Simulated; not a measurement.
BaB6: the effect of target pressure

BaB6:

```
Ba B
1.0
     4.26800    0.00000    0.00000
     0.00000    4.26800    0.00000
     0.00000    0.00000    4.26800
Ba B
1 6
Cartesian
  0.0000 0.0000 0.0000
  2.1340 2.1340 3.3845
  2.1340 2.1340 0.8835
  2.1340 3.3845 2.1340
  3.3845 2.1340 2.1340
  2.1340 0.8835 2.1340
  0.8835 2.1340 2.1340
```

Alike in all runs:

| Quantity | Value |
| --- | --- |
| Program | unnamed code |
| Task | relaxation of cell and atoms |
| Functional | PBEsol |
| Potentials or basis | built-in PAW |
| Cutoff | 420 eV (not typed: the program's choice for these potentials) |
| k mesh | 6 × 6 × 6 |
| Occupations | fermi-dirac, width 0.05 eV |
| Spin | no spin polarisation |

Each run relaxes the cell or the atoms first.

```tsv
target pressure	relaxed volume (Å³/atom)
0 GPa	?
2 GPa	10.76
5 GPa	10.57
10 GPa	10.27
20 GPa	9.78
30 GPa	9.38
```

Problem. What does the run with target pressure 0 GPa give?

Solution. Relaxed volume 10.90 Å³/atom.

Worked out: In Murnaghan's law V^(-B') rises as a straight line in P. The other rows fit best with B' = 3.7, V0 = 10.91 Å³/atom and B0 = 149 GPa, which gives 10.91 Å³/atom at 0 GPa, against the run's 10.90.

Caveats: the plane-wave basis is chosen anew once the cell has moved, so the energies of steps on either side of that aren't comparable; the PAW data sets come from PBE, with cores solved anew for the run's functional, which leaves a small shift of forces and pressure; the volume moved by over 15 % (some runs).

Cost: 6 timed runs behind this (PBEsol cell relaxation; inputs of 7 atoms) needed 4 to 5.8 s of wall time each (median 5.1 s), on 4 threads of Arm Neoverse V1. Launch command: `dft run input.yaml --threads 4 --pin off --max-ram 11264MiB --backend cpu --events-out ev --progress --plain --runs-dir out`. The hosts were shared with other jobs. The program was a development build.
